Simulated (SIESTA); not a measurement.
The system is Sn2Ir.

```
CELL_PARAMETERS angstrom
0.00000 3.16900 3.16900
3.16900 0.00000 3.16900
3.16900 3.16900 0.00000
ATOMIC_POSITIONS crystal
Ir 0.00000 0.00000 0.00000
Sn 0.75000 0.75000 0.75000
Sn 0.25000 0.25000 0.25000
```

- Program: SIESTA 5.4.2
- Task: relaxation of cell and atoms
- Functional: PBE
- Potentials or basis: unnamed-code NC with PseudoDojo 0.4 standard (PBE files)
- Basis: DZP (energy shift 0.003 Ry; two zetas on semicore shells)
- Grid cutoff: 800 Ry
- Energy shift: 0.003 Ry
- k mesh: 5 × 5 × 5
- Occupations: fermi-dirac, width 0.05 eV
- Spin: no spin polarisation

At the start: pressure 8.5 GPa; volume 21.22 Å³/atom.

Where does the relaxation end?

Over 4 steps the energy falls by 38.3 meV/atom and the volume is 22.73 Å³/atom (+7.1 %); space group Fm-3m (No. 225, to 0.05 Å).

Step by step:
```
step  energy change (eV)  largest force (eV/Å)  pressure (GPa)  volume (Å³)
   1              0.0000                0.0000            8.55        63.65
   2             -0.0265                0.0001            7.39        64.19
   3             -0.1147                0.0002            0.41        67.92
   4             -0.1150                0.0001           -0.03        68.20
```

Final structure:
```
Ir Sn
1.0
     0.00020    3.24287    3.24287
     3.24287    0.00020    3.24287
     3.24287    3.24287    0.00020
Ir Sn
1 2
Direct
  0.00000 0.00000 0.00000
  0.75000 0.75000 0.75000
  0.25000 0.25000 0.25000
```

Caveat: short orbitals over semicore shells can move pressures by several GPa; the basis of atomic orbitals isn't converged, which shifts pressures, moduli and gaps.

The PBE cell relaxation behind this (3 atoms in its input) took 3.2 min of wall time on one thread of Intel Xeon 6975P-C (Granite Rapids). The command was `siesta < Sn2Ir.fdf > Sn2Ir.out 2>&1`. The host was shared with other jobs, which can slow a run.
